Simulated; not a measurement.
# ThGe2 (Cmmm): zero-pressure volume and bulk modulus with revPBE

One table from this session's results is given with a row withheld; the runs are named, their logs left out.

Computed with an electronic-structure code (DFT revPBE, scalar-relativistic, plane waves, PAW, unless a step's input says otherwise).

7 further runs of the same task are left out: 1 that didn't finish, 6 set aside as unsound or not needed.

## Starting point

Symmetry: Cmmm, No. 65, orthorhombic system. Conventional cell: a = 4.064 Å, b = 16.706 Å, c = 4.174 Å, α = 90.00°, β = 90.00°, γ = 90.00°. Ge (site symmetry m2m) is surrounded by 2 Ge at 2.60 Å. Around Ge (site symmetry mmm) lie 4 Ge at 2.91 Å and 4 Th at 3.07 Å. Ge (site symmetry mmm) has 4 Ge at 2.91 Å and 4 Th at 3.11 Å as nearest neighbours. Around Th (site symmetry m2m) lie 10 Ge at 3.07 to 3.40 Å.

Structure file:

```
CELL_PARAMETERS angstrom
2.03192 -8.35295 0.00000
2.03192 8.35295 0.00000
0.00000 0.00000 4.17433
ATOMIC_POSITIONS crystal
Ge 0.29847 0.70153 0.50000
Ge 0.70153 0.29847 0.50000
Ge 0.50000 0.50000 0.00000
Ge 0.00000 0.00000 0.50000
Th 0.13783 0.86217 0.00000
Th 0.86217 0.13783 0.00000
```

An earlier run at PBE left this cell at 23.616 Å³/atom and 0.00 GPa (6×6×6 mesh), metallic.

The first run:

Contents of input.yaml:

```yaml
crystal:
  lattice:
    - [2.0319248483, -8.3529505766, 0.0]
    - [2.0319248483, 8.3529505766, 0.0]
    - [0.0, 0.0, 4.17433162]
  atoms:
    - { symbol: Ge, position: [0.2984727781, 0.7015272219, 0.5] }
    - { symbol: Ge, position: [0.7015272219, 0.2984727781, 0.5] }
    - { symbol: Ge, position: [0.5, 0.5, 0.0] }
    - { symbol: Ge, position: [0.0, 0.0, 0.5] }
    - { symbol: Th, position: [0.1378331886, 0.8621668114, 0.0] }
    - { symbol: Th, position: [0.8621668114, 0.1378331886, 0.0] }
basis:
  ecutwfc: 420
  ecutrho_ratio: 4
kpoints:
  mp_grid: { grid: [6, 6, 6] }
hamiltonian:
  xc: revpbe
scf:
  occupations: { method: gaussian, width: 0.05 }
output:
  forces: true
  stress: true
  eigenvalues: true
relax:
  f_tol: 0.02
  max_steps: 40
  cell: { stress_tol: 0.2, fix: [volume] }
```

Run with:

```bash
$ dft run input.yaml --threads 8 --pin off --max-ram 12288MiB --backend cpu --events-out ev --progress --plain --runs-dir out
```

Steps of the session up to this table: At the given cell; Stepping to 23.812 Å³/atom; Stepping to 23.952 Å³/atom; Volume × 0.98 of the new zero; Volume × 1.02 of the new zero; Volume × 0.96 of the new zero; Volume × 1.04 of the new zero.

One table of the session follows, with a row left open; its other results are not shown here.

It belongs to the step «Energy and pressure against volume». 

| volume (Å³/atom) | energy (meV/atom) | pressure (GPa) |
| --- | --- | --- |
| 22.994 | 10.94 | 3.79 |
| 23.473 | ? | ? |
| 23.952 | 0.00 | 0.00 |
| 24.431 | 2.44 | -1.60 |
| 24.910 | 9.42 | -3.04 |

Estimate the missing values for volume (Å³/atom) = 23.473.

Worked estimate for «energy (meV/atom)». A straight line through the neighbours (22.994, 10.94) and (23.952, 0.00) gives 10.94 + (0.00 − 10.94) × (23.473 − 22.994) / (23.952 − 22.994) = 5.47; a parabola fitted to 3 rows on both sides gives 2.83.

The run gave: energy (meV/atom): 2.64; pressure (GPa): 1.79. In «energy (meV/atom)» the line misses by +2.83 and the parabola by +0.19.

Wall-clock times with 6 atoms in the input, where recorded: PBE fixed-volume relaxation, 12 s; revPBE fixed-volume relaxation (7 runs), 26 to 28 s each. They ran on 8 threads of Arm Neoverse N1. Each time covers all that its run computed. The hosts were shared, so the times are rough. The program was a development build.
